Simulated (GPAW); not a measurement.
The system is ScS.

```
Sc S
1.0
     0.00000    2.58300    2.58300
     2.58300    0.00000    2.58300
     2.58300    2.58300    0.00000
Sc S
1 1
Direct
  0.50000 0.50000 0.50000
  0.00000 0.00000 0.00000
```

Base run:

* Program: GPAW 26.7.0
* Functional: LDA
* Potentials or basis: the program's PAW data sets (release 1.2.1) made for this functional
* Cutoff: 600 eV
* Basis: pw
* k mesh: 9 × 9 × 9
* Occupations: fermi-dirac, width 0.05 eV
* Spin: no spin polarisation

Its results: pressure -4.5 GPa.

**Question.** The run is repeated on the same cell with these changes: functional from LDA to revPBE. What comes out?

**Answer.** Pressure 5.0 GPa.

revPBE binds less tightly than LDA, so the same cell stands under more pressure.

Wall-clock times with 2 atoms in the input: LDA band structure, 42 s; revPBE band structure, 43 s. They ran on one thread of Arm Neoverse V1. Each time covers all that its run computed. The hosts were shared, so the times are rough.
